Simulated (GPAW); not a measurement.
Fe:

```
CELL_PARAMETERS angstrom
-1.44300 1.44300 1.44300
1.44300 -1.44300 1.44300
1.44300 1.44300 -1.44300
ATOMIC_POSITIONS crystal
Fe 0.00000 0.00000 0.00000
```

- Program: GPAW 26.7.0
- Task: relaxation of cell and atoms
- Functional: RPBE
- Dispersion: D4
- Potentials or basis: the program's PAW data sets (release 1.2.1) made for this functional
- Cutoff: 600 eV
- Basis: pw
- k mesh: 13 × 13 × 13
- Occupations: fermi-dirac, width 0.05 eV
- Spin: collinear spin, ferromagnetic start
- Starting moments: [3.0] μB

At the start: pressure -9.6 GPa; volume 12.02 Å³/atom.

Task: How do energy, volume and symmetry change on relaxing?

Result: Over 4 steps the energy falls by 25.6 meV/atom and the volume is 11.27 Å³/atom (-6.2 %); space group Im-3m (No. 229, to 0.05 Å); moment 2.13 μB per cell.

The path:
```csv
step,energy change (eV),largest force (eV/Å),pressure (GPa),volume (Å³)
1,0.0000,0.0000,-9.65,12.02
2,-0.0178,0.0000,-6.03,11.65
3,-0.0243,0.0000,2.75,11.11
4,-0.0256,0.0000,-0.25,11.27
```

Final structure:
```xyz
1
Lattice="-1.4125 1.4125 1.4125 1.4125 -1.4125 1.4125 1.4125 1.4125 -1.4125" Properties=species:S:1:pos:R:3 pbc="T T T"
Fe    0.0000    0.0000    0.0000
```

Caveat: each step starts from the last one's moments, so a moment once lost doesn't come back; the real-space grid changes only in steps as the cell moves; pairwise dispersion overbinds metals, which lowers pressure and volume.

The RPBE+D4 cell relaxation behind this took 83 s (wall time) on one thread of Arm Neoverse V1. The host was shared with other jobs, which can slow a run.
